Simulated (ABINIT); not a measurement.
Crystal: CuPd (Skaergaardite).

```
Pd Cu
1.0
     2.98800    0.00000    0.00000
     0.00000    2.98800    0.00000
     0.00000    0.00000    2.98800
Pd Cu
1 1
Cartesian
  1.4940 1.4940 1.4940
  0.0000 0.0000 0.0000
```

| Property | Result |
| --- | --- |
| Program | ABINIT 10.8.3 (patched build) |
| Task | relaxation of cell and atoms |
| Functional | PBEsol |
| Potentials or basis | JTH PAW PBE v2.0 |
| Cutoff | 707 eV |
| k mesh | 9 × 9 × 9 |
| Occupations | fermi-dirac, width 0.05 eV |
| Spin | no spin polarisation |

At the start: pressure -4.3 GPa; volume 13.34 Å³/atom.

Task: Where does the relaxation end?

Result: Over 4 steps the energy falls by 4.6 meV/atom and the volume is 13.01 Å³/atom (-2.5 %); space group Pm-3m (No. 221, to 0.05 Å).

Step by step:
```csv
step,energy change (eV),largest force (eV/Å),pressure (GPa),volume (Å³)
1,0.0000,0.0000,-4.30,26.68
2,-0.0070,0.0000,-2.11,26.33
3,-0.0091,0.0000,0.09,26.00
4,-0.0091,0.0000,0.00,26.02
```

Final structure:
```yaml
crystal:
  lattice:
    - [2.96315, 0.00000, 0.00000]
    - [0.00000, 2.96315, 0.00000]
    - [0.00000, 0.00000, 2.96315]
  atoms:
    - { symbol: Pd, position: [0.50000, 0.50000, 0.50000] }
    - { symbol: Cu, position: [0.00000, 0.00000, 0.00000] }
```

Caveat: the PAW data sets were made with another functional, which shifts forces and pressure a little.

Time and hardware: the PBEsol cell relaxation behind this (2 atoms in its input) took 3.3 min (wall time) on one thread of Intel Xeon 6975P-C (Granite Rapids). The command was `abinit run.abi > log 2>&1`. The host was shared with other jobs.
